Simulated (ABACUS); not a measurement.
Crystal: SiC (Moissanite 3C).

```
CELL_PARAMETERS angstrom
0.00000 2.17900 2.17900
2.17900 0.00000 2.17900
2.17900 2.17900 0.00000
ATOMIC_POSITIONS crystal
Si 0.00000 0.00000 0.00000
C 0.75000 0.75000 0.75000
```

| Property | Result |
| --- | --- |
| Program | ABACUS 3.10.1 |
| Task | relaxation of cell and atoms |
| Functional | HLE16 |
| Potentials or basis | SPMS ONCV 1.0 PBE |
| Cutoff | 1116 eV |
| Density cutoff | 4463 eV |
| Basis | plane waves |
| k mesh | 8 × 8 × 8 |
| Occupations | fermi-dirac, width 0.05 eV |
| Spin | no spin polarisation |

At the start: pressure -41.3 GPa; volume 10.35 Å³/atom.

Task: Where does the relaxation end?

Result: Over 4 steps the energy falls by 256.2 meV/atom and the volume is 8.62 Å³/atom (-16.6 %); space group F-43m (No. 216, to 0.05 Å).

Step by step:
```csv
step,energy change (eV),largest force (eV/Å),pressure (GPa),volume (Å³)
1,0.0000,0.0000,-41.27,20.69
2,-0.5061,0.0000,-6.07,17.59
3,-0.5122,0.0000,1.17,17.18
4,-0.5124,0.0000,-0.02,17.25
```

Final structure:
```cif
data_structure
_symmetry_space_group_name_H-M 'P 1'
_symmetry_Int_Tables_number 1
_cell_length_a 2.9001
_cell_length_b 2.9001
_cell_length_c 2.9001
_cell_angle_alpha 60.000
_cell_angle_beta 60.000
_cell_angle_gamma 60.000
_cell_volume 17.25
loop_
_atom_site_label
_atom_site_type_symbol
_atom_site_fract_x
_atom_site_fract_y
_atom_site_fract_z
_atom_site_occupancy
Si1 Si 0.00000 0.00000 0.00000 1
C1 C 0.75000 0.75000 0.75000 1
```

Caveat: the volume moved by over 15 %; the potentials were made for a functional far from this one; the potentials were made for another functional, which shifts forces and pressure; the volume moved by -17 % from the deposited cell, more than functionals usually miss.

The HLE16 cell relaxation behind this (2 atoms in its input) needed 12 s of wall time on 4 MPI ranks of Intel Xeon Platinum 8259CL (Skylake/Cascade Lake). The host was shared with other jobs, which can slow a run.
